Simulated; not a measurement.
# Debugging a calculation of PdAu3

Someone meant to compute PdAu3 with PBE, plane waves and PAW and wrote this input.

```yaml
crystal:
  lattice:
    - [4.07108259, 0.0, 0.0]
    - [0.0, 4.07108259, 0.0]
    - [0.0, 0.0, 4.07108259]
  atoms:
    - { symbol: Pd, position: [0.0, 0.0, 0.0] }
    - { symbol: Au, position: [0.0, 0.5, 0.5] }
    - { symbol: Au, position: [0.5, 0.0, 0.5] }
    - { symbol: Au, position: [0.5, 0.5, 0.0] }
basis:
  ecutwfc: 420
kpoints:
  mp_grid: { grid: [10, 10, 10] }
hamiltonian:
  xc: gga
scf:
  occupations: { method: gaussian, width: 0.1 }
output:
  forces: true
  stress: true
  eigenvalues: true
```

From the log:

```text
Error: YAML parse error: error: line 16 column 7: hamiltonian.xc: unknown variant `gga`, expected one of `lda`, `lda-pw`, `pw92`, `pbe`, `pbesol`, `rpbe`, `revpbe`, `blyp`, `pbe0`, `revpbe0`, `b3lyp`, `b3lyp5`, `hse06`, `wpbeh`, `hiss`, `lc_wpbe`, `cam_b3lyp`, `hf`, `r2scan`, `r2scanh`, `r2scan0`, `r2scan50`
  --> <input>:16:7
   |
14 |   mp_grid: { grid: [10, 10, 10] }
15 | hamiltonian:
16 |   xc: gga
   |       ^ hamiltonian.xc: unknown variant `gga`, expected one of `lda`, `lda-pw`, `pw92`, `pbe`, `pbesol`, `rpbe`, `revpbe`, `blyp`, `pbe0`, `revpbe0`, `b3lyp`, `b3lyp5`, `hse06`, `wpbeh`, `hiss`, `lc_wpbe`, `cam_b3lyp`, `hf`, `r2scan`, `r2scanh`, `r2scan0`, `r2scan50`
17 | scf:
18 |   occupations: { method: gaussian, width: 0.1 }
   |
```

Problem. What is the cause?
A. A functional's name that the program doesn't know
B. A charge on a gapped cell under fixed occupations
C. An atom left out of the cell, with fixed occupations
D. Fixed occupations on a metal
E. Lattice vectors converted from bohr twice

Solution. A. The name isn't in the program's list. The cure is a listed name.

The change to the input:

```diff
 hamiltonian:
-  xc: gga
+  xc: pbe
```

Result of the mended run: a pressure of 3.40 GPa, no gap.